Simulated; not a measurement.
## Ca₂ZnAs₂H₄O₁₀: a run for the field gradients

```yaml
crystal:
  lattice:
    - [5.678036, 0.0, 0.0]
    - [-2.001336, 5.608414, 0.0]
    - [-0.897094, -2.735776, 6.52313]
  atoms:
    - { symbol: Ca, position: [0.14759, 0.294165, 0.762986] }
    - { symbol: Ca, position: [0.85241, 0.705835, 0.237014] }
    - { symbol: Zn, position: [0.5, 0.0, 0.0] }
    - { symbol: H, position: [0.424791, 0.842314, 0.305479] }
    - { symbol: H, position: [0.575209, 0.157686, 0.694521] }
    - { symbol: H, position: [0.657499, 0.126339, 0.395749] }
    - { symbol: H, position: [0.342501, 0.873661, 0.604251] }
    - { symbol: As, position: [0.174548, 0.338265, 0.247512] }
    - { symbol: As, position: [0.825452, 0.661735, 0.752488] }
    - { symbol: O, position: [0.904313, 0.245829, 0.049564] }
    - { symbol: O, position: [0.095687, 0.754171, 0.950436] }
    - { symbol: O, position: [0.421396, 0.044574, 0.727803] }
    - { symbol: O, position: [0.578604, 0.955426, 0.272197] }
    - { symbol: O, position: [0.221486, 0.653972, 0.386009] }
    - { symbol: O, position: [0.778514, 0.346028, 0.613991] }
    - { symbol: O, position: [0.14111, 0.157739, 0.392831] }
    - { symbol: O, position: [0.85889, 0.842261, 0.607169] }
    - { symbol: O, position: [0.42774, 0.347992, 0.132103] }
    - { symbol: O, position: [0.57226, 0.652008, 0.867897] }
kpoints:
  mp_grid: { grid: [5, 5, 4] }
scf:
  occupations: { method: fermi_dirac, width: 0.02 }
  max_iter: 2
hamiltonian:
  xc: pbe
  pseudopotentials: { kind: paw }
output:
  forces: true
  stress: true
  populations: true
  efg:
    quadrupole_moments_barn: { Ca: -0.0408, Zn: 0.122, H: 0.00285783, As: 0.311, O: -0.02558 }
    contact_densities: true
```

```sh
dft run input.yaml --threads 1 --pin off --max-ram 2560MiB --backend cpu --events-out ev --progress --plain --runs-dir out
```

**Question.** What happens when this input is run?

**Answer.** No converged result was reached. The input holds a cap of too few SCF iterations. The program says:

```
Error: did not converge after 2 iterations: dr2 = 1.90e-3 (threshold 1.00e-7), under the density mixer `msr1`, which `scf.mixing.algorithm: auto` chose by the deck's other keys (type `scf.mixing.algorithm: msr1` to keep it); raise `scf.max_iter`, which need not help a stalled SCF, or adjust the mixing (`scf.mixing`) or, under a smearing, its width (`scf.occupations.width`, in either direction: another width is another result) …
```

```
SCF iter   1: F=—  HF=-22410.168311 eV  |F-HF|=—  |Δ(HF+E_count)|=         —  Δρ=2.11e-3  dr2=9.85e-3  ethr=1.77e-3  ⟨swp⟩=7.7  Hψ=44766  notcnv=0
preconditioner: auto → Resta (q_TF=auto, 2.510 Å⁻¹)  ε∞=3.9  [insulator: Δε(μ)=3.379 eV  Ē_g=15.392 eV  σ=0.020 eV  W_gap=1.00  n_scr=56 (ndim 8)  ℏωp=26.0 eV  f_vac=0.053  D(μ)=0.00/eV (n_scr^D=0)  ε∞_Penn≈3.9]
SCF iter   2: F=—  HF=-22410.166232 eV  |F-HF|=—  |Δ(HF+E_count)|=   2.08e-3  Δρ=1.11e-3  dr2=1.90e-3  ethr=7.82e-6  ⟨swp⟩=5.6  Hψ=23000  notcnv=0
```

Against a sound input the change was `scf.max_iter`: not typed → 2.

With the sound settings the run converges and gives V_zz (10²¹ V/m²) Ca -1.95 (η 0.98), Zn -3.62 (η 0.46), H4 2.41 (η 0.15), H6 2.36 (η 0.14), As -4.23 (η 0.49), O10 12.59 (η 0.23), among others; a site carries the number of its first atom in the input. The largest force is 0.3 eV/Å, so the atoms aren't at the calculated equilibrium and relaxing them would move these values. The lattice is static: at room temperature water may turn and average the couplings of its hydrogen.

Timing: of two timed runs behind this (inputs of 19 atoms; 1 unconverged or failed), the shorter lasted 26 s of wall time and the longer 51 s, on one thread of AMD EPYC 9R14 (Zen 4). The hosts were shared with other jobs. The program was a development build.
